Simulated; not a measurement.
# Debugging a calculation of TiRh

Someone meant to compute TiRh with PBE, plane waves and PAW and wrote this input.

```yaml
crystal:
  lattice:
    - [3.115202, 0.0, 0.0]
    - [0.0, 3.115202, 0.0]
    - [0.0, 0.0, 3.115202]
  atoms:
    - { symbol: Ti, position: [0.5, 0.5, 0.5] }
    - { symbol: Rh, position: [0.0, 0.0, 0.0] }
basis:
  ecutwfc: 420
kpoints:
  mp_grid: { grid: [14, 14, 14] }
hamiltonian:
  xc: pbe
  hubbard: { sites: [{ species: Fe, l: d, u_eff: 4.0 }] }
scf:
  occupations: { method: gaussian, width: 0.1 }
output:
  forces: true
  stress: true
  eigenvalues: true
```

From the log:

```text
Error: inconsistent input (hamiltonian.hubbard.sites[].species, crystal.atoms): hamiltonian.hubbard: Fe is not a species of this cell
```

**Question.** Name the fault and the cure.

**Answer.** The fault is a Hubbard U on a species that isn't in the cell. The entry names no atom of the cell. The cure is the entry removed.

Mended input, as a difference:

```diff
 hamiltonian:
-  hubbard: { sites: [{ species: Fe, l: d, u_eff: 4.0 }] }
```

With the mended input the run converges and gives no gap, a pressure of -1.00 GPa.